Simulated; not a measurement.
## MnIr (P4/mmm): electronic heat capacity from the density of states

Computed with DFT PBE, scalar-relativistic, plane waves, PAW.

Plane waves to 420 eV, a k mesh through Γ of 16×16×12 on the computed 2-atom cell and Gaussian smearing (0.10 eV); collinear spin from starting moments 3.14 0 μB.

Relaxed cell: P4/mmm, a = 2.782 Å, b = 2.782 Å, c = 3.525 Å, α = 90.00°, β = 90.00°, γ = 90.00°, 2 atoms in the primitive cell. Whether it is the stable form of this composition wasn't checked.

The density of states at the Fermi level is 1.856 states/eV in the cell of 2 atoms (1 formula unit; both spins, tetrahedra on a 24×24×18 mesh). The run ends with a moment of 2.88 μB a cell (largest on a site 2.85 μB), and the figure is for this state; a paramagnetic sample can have a quite different one. Another magnetic order, if the compound takes it, can change N(E_F) and the shape of the cell a good deal.

**Question.** What Sommerfeld coefficient does this give?

**Answer.** Per formula unit N(E_F) = 1.856 states/eV. γ = (π²/3) k_B² N(E_F) N_A = 2.357 mJ/(mol K²) per state/eV, so γ = 4.4 mJ/(mol K²), a mole of formula units. This is the bare band result: a measured γ of the same phase and magnetic order is as a rule larger by a factor 1 + λ from phonons and spin fluctuations. N(E_F) at one energy is sensitive to the mesh where the density of states has sharp peaks.

Spin-orbit coupling is left out, which matters for the bands of heavy elements. Only parallel moments were tried here.

Only this magnetic start was tried.

Run time: a run of the PBE single point behind this (2 atoms in its input) took 2.3 min (wall time) on one thread of Arm Neoverse V1, with a peak memory of 1.3 GiB. Command: `dft run input.yaml --threads 1 --pin off --max-ram 2560MiB --backend cpu --events-out ev --progress --plain --runs-dir out`. The host was shared with other jobs. The program was a development build.
